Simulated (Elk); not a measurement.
GaP:

```
Ga P
1.0
     0.00000    2.72525    2.72525
     2.72525    0.00000    2.72525
     2.72525    2.72525    0.00000
Ga P
1 1
Direct
  0.00000 0.00000 0.00000
  0.75000 0.75000 0.75000
```

Base run:

```yaml
Program: Elk 11.2.3 (patched build)
Functional: PBE
Potentials_or_basis: APW+lo converged
rgkmax: 10
k_mesh: 8 × 8 × 8
Occupations: fermi-dirac, width 0.05 eV
Spin: no spin polarisation
```

Its results: band gap on the k mesh 1.64 eV, indirect (least direct gap 1.83 eV).

The run is repeated on the same cell with these changes: functional from PBE to PBEsol. What comes out?

Band gap on the k mesh 1.52 eV, indirect (least direct gap 1.74 eV).

A k mesh can miss the band edges.

Not every run made on this cell is shown here.

Of two timed runs behind this (inputs of 2 atoms), the shorter took 69 s of wall time and the longer 1.7 min, on 4 threads of AMD EPYC 7R43 (Zen 3) or Arm Neoverse V1. The hosts were shared, so the times are rough.
